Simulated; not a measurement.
**MgRh (Pm-3m) under several functionals**

Plane-wave DFT with scalar-relativistic PAW potentials. The same structure was relaxed (cell and atoms, symmetry kept) in separate runs at each level. No spin polarisation.

Problem. How do the levels LDA, PBE, PBE+D3(BJ), PBEsol, r2SCAN compare?

Solution.
```tsv
level	cutoff (eV)	k mesh	V (Å³/atom)	a (Å)	B0 (GPa)
LDA	420	14×14×14	14.148	3.047	–
PBE+D3(BJ)	420	14×14×14	14.519	3.074	–
PBEsol	420	14×14×14	14.647	3.083	–
r2SCAN	500	14×14×14	14.757	3.090	–
PBE	420	14×14×14	15.219	3.122	115
```

The usual order of volumes, LDA < PBEsol < PBE, holds here (14.148, 14.647, 15.219 Å³/atom). As a rule LDA overbinds; PBEsol, built on the gradient expansion of slowly varying densities, lies between LDA and PBE; PBE's stronger gradient term for exchange weakens bonds. Adding D3 to PBE changes the volume by -4.6 %; the term is attractive, so it pulls cells in. In metals the pairwise form ignores screening by the conduction electrons and often pulls in too far. r2SCAN lies 3.0 % under PBE in volume.

Time and hardware: 12 of the runs behind this (inputs of 2 atoms) took 2.4 to 33 s of wall time each (median 2.9 s), on 1 to 4 threads of various AMD EPYC and Arm Neoverse processors (where recorded). Some hosts were shared, and the program was a development build.
